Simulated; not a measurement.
Level of theory: DFT PBE, scalar-relativistic, plane waves, PAW, and for the lanthanide a 4f-in-core norm-conserving potential. Cutoff 690 eV, Γ-centred meshes of about 0.25 Å⁻¹ or finer for metals and 0.3 Å⁻¹ for insulators (2π included), Gaussian smearing. No spin polarisation.

Relaxed structures of SmZn, with energies over the first row. Coordination counts all near atoms (those within 1.25 times the shortest distance at each site; a plus sign parts nearer from farther groups).

```csv
#,form,sites,V (Å³/atom),coordination,ΔE (meV/atom)
1,"caesium chloride type, Pm-3m",Sm 1b; Zn 1a,23.8,"Sm 8+6, Zn 8+6",0
2,P4/nmm,Sm 2c; Zn 2c,25.0,"Sm 5+5, Zn 9+1",212
```

A further structure, relaxed alike:

```
Sm Zn
1.0
     3.57585    0.00000    0.00000
    -1.78792    3.09678    0.00000
     0.00000    0.00000    4.66776
Sm Zn
1 1
Cartesian
  0.0000 0.0000 0.0000
  0.0000 2.0645 2.3339
```

**Question.** Where does it fall in the ranking, and at what energy?

**Answer.** It is the highest, 284 meV/atom above row 1, with space group P-6m2 (No. 187) and 25.8 Å³/atom. Counting all near atoms, this cell has Sm 6+6, Zn 6+6 and row 1 has Sm 8+6, Zn 8+6. Sm has 6 Zn at 3.12 Å and 6 Sm at 3.58 Å; around Zn lie 6 Sm at 3.12 Å and 6 Zn at 3.58 Å.

With atoms moved at random, row 1 came back. Row 2 and the further cell had no clear such test and can be saddle points. Row 1 has the structure into which a cell as deposited in COD relaxes.

The lanthanide is trivalent by construction, without f bands, f moments or other valences.

Wall time of the runs, where recorded: PBE phonon run, 2.1 min on 3 threads; PBE cell relaxation (5 runs, 2 to 4 atoms), 85 s to 11 min each on one thread. They ran on Intel Xeon at 2.5 GHz (Skylake/Cascade Lake). Launch command of the longest: `dft run input.yaml --threads 1 --pin off --max-ram 2816MiB --backend cpu --events-out ev --progress --plain --runs-dir out`. This isn't a like-for-like benchmark. The hosts were shared with other jobs. The program was a development build.
